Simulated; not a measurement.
YS: enthalpy against pressure

YS, Fm-3m, a = 5.530 Å. The structure is a COD entry; whether it is the stable form wasn't checked. The program: PBE, PAW, 420 eV, Γ-centred 14×14×14 mesh on 2 atoms, Gaussian smearing 0.10 eV; no spin polarisation. Cell and atoms are relaxed at each pressure, and no other structure is tried, so the rows at high pressure may lie past a change of phase. y is the enthalpy over the state at zero pressure; there V0 = 21.136 Å³/atom. The pressures are the targets, met within 0.07 GPa.

| P (GPa) | y (eV/atom) |
| --- | --- |
| -1.0 | -0.1326 |
| 0.0 | 0.0000 |
| 1.0 | 0.1312 |
| 4.0 | 0.5171 |
| 12.0 | 1.4992 |
| 25.0 | 2.9855 |
| 50.0 | ? |
| 90.0 | 9.3092 |

Question: Fit y = c1 P + c2 P² + c3 P³ to the other rows, say what c1 and c2 mean, and predict the missing value.

Answer: Least squares on the rows shown. y = 0.13095 P − 0.00052173 P² + 2.3999×10⁻⁶ P³. Since dH/dP = V, c1 is V0: 0.13095 eV/GPa × 160.2 = 20.978 Å³ against 21.136; c2 = −V0/(2B0) gives B0 = 125 GPa, where a Birch–Murnaghan fit to the volumes of the same runs (not shown) gives 94 GPa: a cubic over this range folds the higher terms into c2. Above P = −c2/(3 c3) = 72 GPa the cubic's slope, the volume, would rise with pressure, so the form fails there. At P = 50.0 the fit asked for gives 5.5432 eV/atom. The run gave 5.5881 eV/atom, so the fit is 0.0449 eV/atom too low, 0.48 % of the span of the series, against an rms of 0.0010 eV/atom on the fitted rows. With a term in P⁴ added, a fit to the same known rows predicts 5.6270 eV/atom, which misses by about as much or more on the other side: the known rows don't fix the higher terms.

Spin polarisation was left out, and a magnetic state may lie lower.

Timing: 8 of the runs behind this (inputs of 2 atoms) needed 3.7 to 17 s of wall time each (median 6.7 s), on one thread of Arm Neoverse V1 (where recorded). Among them: PBE cell relaxation, 17 s. Launch command of the longest: `dft run input.yaml --threads 1 --pin off --max-ram 2560MiB --backend cpu --events-out ev --progress --plain --runs-dir out`. Some hosts were shared, so the times are rough. The program was a development build.
